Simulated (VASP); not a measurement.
A run of VASP 6.6.1:

File POSCAR:

```
SiC
1.0
    0.0000000000      2.1790000000      2.1790000000
    2.1790000000      0.0000000000      2.1790000000
    2.1790000000      2.1790000000      0.0000000000
Si C
1 1
Direct
    0.0000000000      0.0000000000      0.0000000000
    0.7500000000      0.7500000000      0.7500000000
```

The input INCAR.step1:

```
PREC     = Accurate       # precision mode
ENCUT    = 520            # plane-wave cutoff, eV
EDIFF    = 1E-5           # SCF threshold, eV
ISMEAR   = -1             # smearing method
SIGMA    = 0.05           # smearing width, eV
LREAL    = F              # projectors in reciprocal space
LASPH    = T              # aspherical terms in the spheres
NELM     = 80             # most SCF steps
ALGO     = Normal         # electronic algorithm
ISIF     = 2              # what is computed and relaxed
LWAVE    = T              # write WAVECAR
LCHARG   = F              # write CHGCAR
GGA      = PE             # functional
```

Contents of INCAR.step2:

```
PREC     = Accurate       # precision mode
ENCUT    = 520            # plane-wave cutoff, eV
EDIFF    = 1E-6           # SCF threshold, eV
ISMEAR   = -1             # smearing method
SIGMA    = 0.05           # smearing width, eV
LREAL    = F              # projectors in reciprocal space
LASPH    = T              # aspherical terms in the spheres
NELM     = 80             # most SCF steps
ALGO     = Normal         # electronic algorithm
ISIF     = 2              # what is computed and relaxed
LWAVE    = F              # write WAVECAR
LCHARG   = F              # write CHGCAR
METAGGA  = SCAN           # meta-GGA
LHFCALC  = T              # exact exchange
AEXX     = 0.25           # exact-exchange fraction
LMIXTAU  = T            
PRECFOCK = Fast         
ISTART   = 1
```

KPOINTS

```
Automatic mesh
0
Gamma
  5 5 5
```

KPOINTS_OPT

```
path GXWKGLUWLK,UX
10
line-mode
reciprocal
 0.0000000000  0.0000000000  0.0000000000  G
 0.5000000000  0.0000000000  0.5000000000  X

 0.5000000000  0.0000000000  0.5000000000  X
 0.5000000000  0.2500000000  0.7500000000  W

 0.5000000000  0.2500000000  0.7500000000  W
 0.3750000000  0.3750000000  0.7500000000  K

 0.3750000000  0.3750000000  0.7500000000  K
 0.0000000000  0.0000000000  0.0000000000  G

 0.0000000000  0.0000000000  0.0000000000  G
 0.5000000000  0.5000000000  0.5000000000  L

 0.5000000000  0.5000000000  0.5000000000  L
 0.6250000000  0.2500000000  0.6250000000  U

 0.6250000000  0.2500000000  0.6250000000  U
 0.5000000000  0.2500000000  0.7500000000  W

 0.5000000000  0.2500000000  0.7500000000  W
 0.5000000000  0.5000000000  0.5000000000  L

 0.5000000000  0.5000000000  0.5000000000  L
 0.3750000000  0.3750000000  0.7500000000  K

 0.6250000000  0.2500000000  0.6250000000  U
 0.5000000000  0.0000000000  0.5000000000  X
```

Potentials or basis: VASP PAW PBE potentials, release 64 (Si, C).

Run with:

```bash
$ cat potpaw_PBE.64/Si/POTCAR potpaw_PBE.64/C/POTCAR > POTCAR
$ cp INCAR.step1 INCAR
$ mpirun -np 1 vasp_std > vasp.out
$ cp INCAR.step2 INCAR
$ mpirun -np 1 vasp_std > vasp.out
```

Hardware: 1 thread of Intel(R) Xeon(R) Platinum 8488C (Sapphire Rapids) (shared host).

How long does it take, and how much memory?

Run time: 2.7 min on 1 thread of Intel(R) Xeon(R) Platinum 8488C (Sapphire Rapids), on a shared host, peak memory 0.17 GiB. Counts: scf iterations 74, k points 10.
